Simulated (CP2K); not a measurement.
Crystal: Te2W.

```
CELL_PARAMETERS angstrom
3.49600 0.00000 0.00000
0.00000 6.28200 0.00000
0.00000 0.00000 14.07000
ATOMIC_POSITIONS crystal
W 0.00000 0.90050 0.50000
W 0.50000 0.09950 0.00000
W 0.50000 0.54140 0.51490
W 0.00000 0.45860 0.01490
Te 0.50000 0.80020 0.36000
Te 0.00000 0.19980 0.86000
Te 0.00000 0.85170 0.11070
Te 0.50000 0.14830 0.61070
Te 0.50000 0.35590 0.15510
Te 0.00000 0.64410 0.65510
Te 0.00000 0.29410 0.40350
Te 0.50000 0.70590 0.90350
```

Base run:

```yaml
Program: CP2K 2026.2
Functional: PBE
Dispersion: D3
Potentials_or_basis: POTENTIAL_UZH W GTH-PBE-q14, Te GTH-PBE-q6; DZVP-MOLOPT-PBE-GTH basis
Density_cutoff: 6123 eV
k_mesh: 6 × 4 × 2
Occupations: fermi-dirac, width 0.05 eV
Spin: no spin polarisation
```

Its results: band gap on the k mesh 0.01 eV, indirect (least direct gap 0.08 eV); pressure 2.1 GPa; largest force 0.326 eV/Å.

Question: The run is repeated on the same cell with these changes: dispersion from D3 to none. What comes out?

Answer: Band gap on the k mesh 0.01 eV, indirect (least direct gap 0.08 eV); pressure 4.3 GPa; largest force 0.340 eV/Å.

Dispersion adds attraction, which lowers the pressure at fixed volume and, as a term added to the energy, leaves the levels alone.

Caveats: spin-orbit coupling is left out, which moves the levels of the heavy elements; the basis of atomic orbitals isn't converged, which shifts pressures, moduli and gaps; this functional lacks dispersion, which binds the layers, so the pressure and a relaxed spacing across them are unreliable (some runs).

A k mesh can miss the band edges.

Wall-clock times with 12 atoms in the input: PBE single point, 85 s; PBE+D3 single point, 85 s. They ran on one thread of Arm Neoverse V2. Launch command: `OMP_NUM_THREADS=1 cp2k.psmp -i te2w_scf.inp -o te2w_scf.out`. The times give a sense of scale, and aren't a controlled comparison. The hosts were shared with other jobs, which can slow a run.
